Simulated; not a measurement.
# Zn (Fm-3m): equation of state

How stiff is Zn in PBEsol, and what volume does it want? The cell is scaled to several volumes.

Everything below comes from runs of the program. Logs are shortened: lines on timing, memory, paths and dates and some standing lists are left out, and cuts for length are marked.

## Step 1: Starting point

The structure is cubic, space group Fm-3m (No. 225). The conventional cell has a = 3.930 Å, b = 3.930 Å, c = 3.930 Å, α = 90.00°, β = 90.00°, γ = 90.00°. Zn (site symmetry m-3m) has 12 Zn at 2.78 Å as nearest neighbours.

This isn't the form of Zn at room conditions, which is hcp.

## Step 2: Equation of state, PBEsol

Potentials or basis: all-electron LAPW, scalar-relativistic.

No new run: the results of the series are fitted here.

What came out:

```yaml
Equilibrium_volume: "14.11 Å³/atom (rough: see the caveat)"
Bulk_modulus: 86 GPa (rough)
```

Energy against volume, from the lowest point:
| volume (Å³/atom) | energy (meV/atom) |
| --- | --- |
| 14.259 | 0.00 |
| 14.563 | 3.29 |
| 14.866 | 9.44 |
| 15.169 | 18.10 |
| 15.473 | 28.93 |
| 15.776 | 41.67 |
| 16.080 | 56.05 |

Caveat: the minimum lies near or beyond the end of the volumes run.

Run time: the PBEsol equation of state behind this needed 30 s of wall time on one thread of Intel Xeon Platinum 8488C (Sapphire Rapids). The host was shared, and the program was a development build.
